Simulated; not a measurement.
**Computed properties of Ti2FeNiSb2 (R3m)**

All numbers come from an electronic-structure code. The values are computed, non-magnetic, and not measurements.

The cell is a 6-atom cell of Ti2FeNiSb2 (R3m) from a materials database; cell and atoms were relaxed with r2SCAN. It is trigonal, R3m (No. 160); a = 4.176 Å, c = 20.228 Å in the conventional setting, 16.97 Å³ an atom. Ti is surrounded by 3 Fe at 2.55 Å and 1 Ni at 2.62 Å and 6 Sb at 2.88–2.96 Å; Ti is surrounded by 1 Fe at 2.39 Å and 3 Ni at 2.57 Å and 6 Sb at 2.92–3.01 Å; Fe is surrounded by 4 Ti at 2.39–2.55 Å and 4 Sb at 2.52–2.56 Å; Ni is surrounded by 4 Sb at 2.55–2.57 Å and 4 Ti at 2.57–2.62 Å; Sb is surrounded by 1 Fe at 2.56 Å and 3 Ni at 2.57 Å and 6 Ti at 2.96–3.01 Å; Sb is surrounded by 3 Fe at 2.52 Å and 1 Ni at 2.55 Å and 6 Ti at 2.88–2.92 Å.

```cif
data_structure
_symmetry_space_group_name_H-M 'R3m:H'
_symmetry_Int_Tables_number 160
_cell_length_a 4.1760
_cell_length_b 4.1760
_cell_length_c 20.2283
_cell_angle_alpha 90.000
_cell_angle_beta 90.000
_cell_angle_gamma 120.000
_cell_volume 305.50
loop_
_atom_site_label
_atom_site_type_symbol
_atom_site_symmetry_multiplicity
_atom_site_Wyckoff_symbol
_atom_site_fract_x
_atom_site_fract_y
_atom_site_fract_z
_atom_site_occupancy
Ti1 Ti 3 a 0.33333 0.66667 0.29492 1
Ti2 Ti 3 a 0.00000 0.00000 0.12098 1
Fe1 Fe 3 a 0.00000 0.00000 0.00284 1
Ni1 Ni 3 a 0.33333 0.66667 0.16556 1
Sb1 Sb 3 a 0.66667 0.33333 0.20965 1
Sb2 Sb 3 a 0.33333 0.66667 0.03938 1
```

Relaxed lattice by functional, symmetry kept:
```csv
functional,k mesh,a (Å),c (Å),volume (Å³/atom)
PBE,6×6×6,4.205,20.363,17.32
r2SCAN,6×6×6,4.176,20.228,16.97
PBEsol,6×6×6,4.151,20.098,16.66
LDA,6×6×6,4.114,19.906,16.21
```

Gaps on the r2SCAN cell, each the least over its mesh and the special points:

| level | k mesh | gap (eV) | kind | edges | least direct gap (eV) | rough cost |
| --- | --- | --- | --- | --- | --- | --- |
| LDA | 8×8×8 | 0.95 | indirect | F → (0.281, -0.406, -0.406) | 0.99 | 60 core-seconds |
| PBE+SOC | 8×8×8 | 0.96 | indirect | F → (0.281, -0.406, -0.406) | 1.04 | 8 core-minutes |
| r2SCAN | 8×8×8 | 1.09 | indirect | F → (0.281, -0.406, -0.406) | 1.25 | 2.7 core-minutes |
| HSE06 | 4×4×4 | 1.51 | indirect | Γ → (0.281, -0.406, -0.406) | 1.68 | 10 core-minutes |
| DDH-PBE0 | 4×4×4 | 1.18 | indirect | F → (0.281, -0.406, -0.406) | 1.30 | 12 core-minutes |
| PBE0 | 4×4×4 | 2.17 | indirect | Γ → (0.281, -0.406, -0.406) | 2.38 | 10 core-minutes |
| Hartree-Fock | 4×4×4 | 4.08 | indirect | Γ → F | 6.29 | 14 core-minutes |

PBE+SOC: smearing of 0.02 eV; the others have fixed occupations.
Wave cutoffs: 420 eV, 500 eV (r2SCAN).
Points off the special ones are mesh points or PBE's searched band edges, reused at the other levels. PBE's own run along the path (1.01 eV) came before the search for the edges and missed one, so it isn't listed.
Costs come from shared machines and give only the order. The runs had 4 threads of Arm Neoverse V1, with other jobs on the host.

With HSE06 the valence top lies at Γ and the conduction bottom at k = (0.281, -0.406, -0.406), 1.51 eV higher; the smallest vertical gap, at F, is 1.68 eV.

All these functionals give a gap of the same kind, indirect.

PBE (ground state on 6×6×6): The clamped-ion dielectric constant comes out as 22.29 along x and y, 22.16 along z. Born charges, averaged over directions: Ti +2.71 to +3.50, Fe -6.91, Ni -3.64, Sb +1.60 to +2.75 e.

Only the levels marked +SOC include spin-orbit coupling.

Coordinates of k points refer to the reciprocal vectors of the primitive cell of the runs.
